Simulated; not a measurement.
Input of a run:

input.yaml

```yaml
crystal:
  lattice:
    - [1.3834012978, 0.7987071117, 4.5603668681]
    - [-1.3834012978, 0.7987071117, 4.5603668681]
    - [0.0, -1.5974142234, 4.5603668681]
  atoms:
    - { symbol: Pt, position: [0.5, 0.5, 0.5] }
    - { symbol: Pd, position: [0.0, 0.0, 0.0] }
hamiltonian:
  xc: pbesol
  pseudopotentials: { kind: paw }
  dispersion: d3bj
kpoints:
  mp_grid: { grid: [11, 11, 11] }
scf:
  occupations: { method: fermi_dirac, width: 0.05 }
output:
  forces: true
  stress: true
  eigenvalues: true
relax:
  f_tol: 0.01
  max_steps: 40
  cell: { stress_tol: 0.05 }
```

Potentials or basis: built-in PAW.

Run with:

```console
$ dft run input.yaml --threads 2 --pin off --max-ram 5632MiB --backend cpu --events-out ev --progress --plain --runs-dir out
```

Q: Predict the band gap on the k mesh.

A: None (metal or under the smearing width).

Q: Predict the relaxed cell.

A: a = 4.715 Å, b = 4.715 Å, c = 4.715 Å, α = 33.61°, β = 33.61°, γ = 33.61°.

Q: Estimate the space group after relaxing (to 0.05 Å).

A: R-3m (No. 166).

Step by step:
```
step  energy change (eV)  largest force (eV/Å)  volume (Å³)
   1              0.0000                0.0000        30.23
   2             -0.0701                0.0000        28.85
   3             -0.0721                0.0000        28.57
   4             -0.0721                0.0000        28.60
   5             -0.0722                0.0000        28.60
   6             -0.0715                0.0000        28.60
```

Caveat: the plane-wave basis is chosen anew once the cell has moved, so the energies of steps on either side of that aren't comparable; pairwise dispersion overbinds metals, which lowers pressure and volume; the PAW data sets come from PBE, with cores solved anew for the run's functional, which leaves a small shift of forces and pressure. The run has no spin-orbit coupling, so splittings on Pt are missing.

The PBEsol+D3(BJ) cell relaxation behind this (2 atoms in its input) took 16 s (wall time) on 2 threads of Arm Neoverse V2, with a peak memory of 0.38 GiB. The host was shared with other jobs. The program was a development build.
